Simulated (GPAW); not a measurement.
Set up this calculation in GPAW 26.7.0, as an ASE script.

```yaml
Task: relaxation of cell and atoms
Functional: revPBE
Dispersion: D3
Potentials_or_basis: the program's PAW data sets (release 1.2.1) made for this functional
Cutoff: 800 eV
Basis: pw
k_mesh: 9 × 9 × 9
Occupations: fermi-dirac, width 0.05 eV
Spin: no spin polarisation
Maxiter: 150
Optimizer: BFGS
Fmax: 0.02 eV/Å
Max_steps: 60
Convergence: density=1e-05 forces=0.0001
```

Crystal: YN.

```
CELL_PARAMETERS angstrom
0.00000 2.64799 2.64799
2.64799 0.00000 2.64799
2.64799 2.64799 0.00000
ATOMIC_POSITIONS crystal
Y 0.00000 0.00000 0.00000
N 0.25000 0.25000 0.25000
```

The cell comes from a database or a generator and needn't be the stable form of this composition.

One way to write it, as run:

run.py

```python
from ase import Atoms
from ase.calculators.mixing import SumCalculator
from ase.filters import FrechetCellFilter
from ase.io import write
from ase.optimize import BFGS
from dftd3.ase import DFTD3
from gpaw import GPAW, PW

atoms = Atoms(['Y', 'N'],
              cell=[[0.0, 2.647993, 2.647993],
                    [2.647993, 0.0, 2.647993],
                    [2.647993, 2.647993, 0.0]],
              scaled_positions=[[0.0, 0.0, 0.0],
                                [0.25, 0.25, 0.25]],
              pbc=True)

calc = GPAW(mode=PW(800),
            xc='revPBE',
            kpts={'size': (9, 9, 9), 'gamma': True},
            occupations={'name': 'fermi-dirac', 'width': 0.05},
            nbands=18,
            convergence={'density': 1e-05, 'forces': 0.0001},
            maxiter=150,
            txt='gpaw.txt')
atoms.calc = SumCalculator([calc, DFTD3(method='revpbe', damping='d3zero')])
opt = BFGS(FrechetCellFilter(atoms), trajectory='relax.traj', logfile='-')
done = opt.run(fmax=0.02, steps=60)
calc.write('gs.gpw')
write('result.traj', atoms)
print('Converged:', done)
print('Cell:', atoms.cell.cellpar().round(4))
print('Volume:', round(atoms.get_volume(), 4))
print(atoms.get_scaled_positions().round(5))
```

Potentials or basis: the program's PAW data sets (release 1.2.1) made for this functional, pw.

Launch:

```bash
$ OMP_NUM_THREADS=1 python run.py
```

It gave:

```yaml
Relaxed_volume: 17.95 Å³/atom
Relaxed_cell: a = 3.703 Å, b = 3.703 Å, c = 3.703 Å, α = 60.00°, β = 60.00°, γ = 60.00°
Space_group_after_relaxing_to_0.05_Å: F-43m (No. 216)
Energy_gained_by_relaxing: 5.1 meV/atom
Ionic_steps: 3
Pressure_after_relaxing: 0.1 GPa
Band_gap_on_the_k_mesh: 2.25 eV, indirect (least direct gap 2.39 eV)
Dispersion_energy_per_atom: -0.312 eV
```

Caveat: the real-space grid changes only in steps as the cell moves; an odd mesh through Γ misses points on the zone boundary, where band edges often lie.

Run time: 51 s on 1 thread of Arm Neoverse V2 (shared host), peak memory 0.2 GiB.
